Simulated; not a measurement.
A 5-atom cell of SrHfO3 started from a crystallographic database: a single-point calculation in a PAW code (PBE). The cell was relaxed with r2SCAN and then strained (uniaxial -4.95 % along y, other directions held), with the atoms relaxed again with r2SCAN; k points keep the names of the unstrained zone.

The input:
```yaml
crystal:
  lattice:
    - [4.1180615801, 0.0, 0.0]
    - [0.0, 3.9142175319, 0.0]
    - [0.0, 0.0, 4.1180615801]
  atoms:
    - { symbol: Sr, position: [0.5, 0.5, 0.5] }
    - { symbol: Hf, position: [0.0, 0.0, 0.0] }
    - { symbol: O, position: [0.5, 0.0, 0.0] }
    - { symbol: O, position: [0.0, 0.5, 0.0] }
    - { symbol: O, position: [0.0, 0.0, 0.5] }
kpoints:
  mp_grid: { grid: [6, 6, 6] }
  band_path:
    path: [[0.0, 0.0, 0.0], [0.0, 0.5, 0.0], [0.5, 0.5, 0.0], [0.5, 0.5, 0.5]]
    npoints: 1
hamiltonian:
  xc: pbe
scf:
  occupations: { method: fermi_dirac, width: 0.02 }
  n_extra_bands: 5
output:
  forces: true
  stress: true
  eigenvalues: true
  write_density: true
  write_potential: true
  elf: true
  volumetric_format: npy
```

Run as `dft run input.yaml --threads 4 --pin off --max-ram 4608MiB --backend cpu --events-out ev --progress --plain --runs-dir out`. Wall time 2.4 s on 4 threads of Arm Neoverse V1 (shared host), load about 0.3 per core; peak host memory 0.41 GiB.

Question: What does the program print?

Answer: Main lines of the log:
```
scf.n_extra_bands = 5 over 27 filled bands (N_el = 54.0): the run solves 32 bands
Functional definition: PBE
Crystal: 5 atoms, lattice volume = 66.379 Å³
Basis set: ecut = 420 eV, 1309 PW (Γ)
Symmetry: 16 space group operations
Space group: P4/mmm (ITA 123)
k-points: 40 of 216
NSCF: frozen V_eff on 4 k-points
Free energy (F): -20976.604871 eV
Fermi energy:    13.607540 eV
--- Forces (eV/Å), atoms counted from 1 ---
  atom   1  Sr      0.00000      0.00000      0.00000
  atom   2  Hf      0.00000      0.00000      0.00000
  atom   3  O       0.00000      0.00000      0.00000
  atom   4  O       0.00000      0.00000      0.00000
  atom   5  O       0.00000      0.00000      0.00000
--- Stress (GPa, compression-positive) ---
        8.291800       0.000000       0.000000
        0.000000      27.698740       0.000000
        0.000000       0.000000       8.291800
  P = ⅓ Tr σ = 14.7608 GPa (147.608 kbar)
```
The trailing digits, and the zero of the energies, depend on the potentials and thresholds.

The file bands.tsv (bands near the Fermi energy, numbered from 0, rounded):
```tsv
# k_distance	band_22	band_23	band_24	band_25	band_26	band_27	band_28	band_29	band_30
# fermi_ev = 13.607540
# [0, 0, 0] at k_distance = 0.000000
# [0, 0.5, 0] at k_distance = 0.802611
# [0.5, 0.5, 0] at k_distance = 1.565492
# [0.5, 0.5, 0.5] at k_distance = 2.328373
# levels_relative_to = fermi_ev
0.000	-2.974	-2.827	-2.076	-2.076	-1.817	1.813	2.107	2.107	2.963
0.803	-4.021	-4.021	-3.649	-2.300	-2.300	2.561	5.062	5.317	5.421
1.565	-4.469	-3.280	-3.276	-2.734	-1.972	4.750	5.051	5.290	5.543
2.328	-5.670	-5.273	-1.988	-1.891	-1.891	4.352	4.560	4.560	6.461
```
In order the rows are Γ, X, M, R.

Planar averages along the third cell vector, from rho_z.tsv and v_z.tsv (valence density with its augmentation; electrostatic potential energy of an electron, of which only differences have a meaning):

| z (Å) | ρ (e/Å³) | v_es (eV) |
| --- | --- | --- |
| 0.00 | 2.545 | 0.51 |
| 0.14 | 2.360 | 1.02 |
| 0.41 | 1.303 | 4.63 |
| 0.55 | 0.801 | 7.34 |
| 0.69 | 0.464 | 9.89 |
| 0.82 | 0.279 | 11.32 |
| 1.10 | 0.187 | 12.10 |
| 1.24 | 0.226 | 11.56 |
| 1.37 | 0.309 | 10.04 |
| 1.51 | 0.430 | 7.17 |
| 1.78 | 0.707 | 0.24 |
| 1.92 | 0.795 | -2.20 |
| 2.06 | 0.824 | -3.09 |
| 2.20 | 0.795 | -2.20 |
| 2.47 | 0.574 | 3.61 |
| 2.61 | 0.430 | 7.17 |
| 2.75 | 0.309 | 10.04 |
| 2.88 | 0.226 | 11.56 |
| 3.16 | 0.199 | 11.99 |
| 3.29 | 0.279 | 11.32 |
| 3.43 | 0.464 | 9.89 |
| 3.57 | 0.801 | 7.34 |
| 3.84 | 1.884 | 2.47 |
| 3.98 | 2.360 | 1.02 |

The PBE gap is direct at Γ: 3.63 eV. The gap is the least over the mesh and the extra points. The mean pressure at these positions is +14.76 GPa, compression counted positive.

(Simulation; spin polarisation is off.)

Spin-orbit coupling is left out, which matters wherever the heavy atoms make up the band edges.
